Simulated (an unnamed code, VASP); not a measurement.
**Li2O: VASP beside the unnamed code**

INCAR

```
SYSTEM = Li2O
ALGO     = Normal         ! electronic algorithm
EDIFF    = 1E-6           ! SCF threshold, eV
ENCUT    = 520            ! plane-wave cutoff, eV
GGA      = RP             ! functional
ISIF     = 2              ! what is computed and relaxed
ISMEAR   = 0              ! smearing method
LASPH    = .True.         ! aspherical terms in the spheres
LCHARG   = .False.        ! write CHGCAR
LREAL    = .False.        ! projectors in reciprocal space
LWAVE    = .False.        ! write WAVECAR
NBANDS   = 13             ! bands
NELM     = 60             ! most SCF steps
PREC     = Accurate       ! precision mode
SIGMA    = 0.1            ! smearing width, eV
```

File KPOINTS:

```
k-points
0
Gamma
  10 10 10
  0 0 0
```

The input POSCAR:

```
Li2O
1.0
    0.0000000000      2.3268543819      2.3268543819
    2.3268543819      0.0000000000      2.3268543819
    2.3268543819      2.3268543819      0.0000000000
O Li
1 2
Cartesian
    0.0000000000      0.0000000000      0.0000000000
    1.1634271910      1.1634271910      1.1634271910
    3.4902815728      3.4902815728      3.4902815728
```

File input.yaml:

```yaml
crystal:
  lattice:
    - [0.0, 2.3268543819, 2.3268543819]
    - [2.3268543819, 0.0, 2.3268543819]
    - [2.3268543819, 2.3268543819, 0.0]
  atoms:
    - { symbol: O, position: [0.0, 0.0, 0.0] }
    - { symbol: Li, position: [0.25, 0.25, 0.25] }
    - { symbol: Li, position: [0.75, 0.75, 0.75] }
hamiltonian:
  xc: rpbe
  pseudopotentials: { kind: paw }
kpoints:
  mp_grid: { grid: [10, 10, 10] }
scf:
  occupations: { method: gaussian, width: 0.1 }
output:
  forces: true
  stress: true
  eigenvalues: true
```

The cell comes from a database or a generator and needn't be the stable form of this composition.

Alike in both runs: task single point; functional RPBE; k mesh 10 × 10 × 10; occupations gaussian, width 0.1 eV; no spin polarisation.

|  | VASP | unnamed code |
| --- | --- | --- |
| version | VASP 6.6.1 | unnamed code |
| potentials or method | VASP PAW PBE potentials, release 64 (O, Li_sv) | unnamed-code PAW |
| plane-wave cutoff (eV) | 520 | 420 |
| valence electrons in the cell | 12 | 12 |

VASP gave:

```
gap on the k mesh at the Fermi level (eV) : 5.06
least direct gap on the mesh (eV)         : 5.22
```

Question: What did the unnamed code give for the same quantities?

Answer: gap on the k mesh at the Fermi level (eV): 5.09; least direct gap on the mesh (eV): 5.20.

With one functional, cell and mesh, what is left measures potentials, basis and numerics.

 A k mesh can miss the band edges.

Run times:

- unnamed code: 0.52 s of wall time on 2 threads of an Intel Xeon 6975P-C (Granite Rapids), started by `dft run input.yaml --threads 2 --pin off --max-ram 5632MiB --backend cpu --events-out ev --progress --plain --runs-dir out`.

Each run was timed once on a shared host, so it is rough. A run may also have computed things that aren't shown. The unnamed code was a development build.
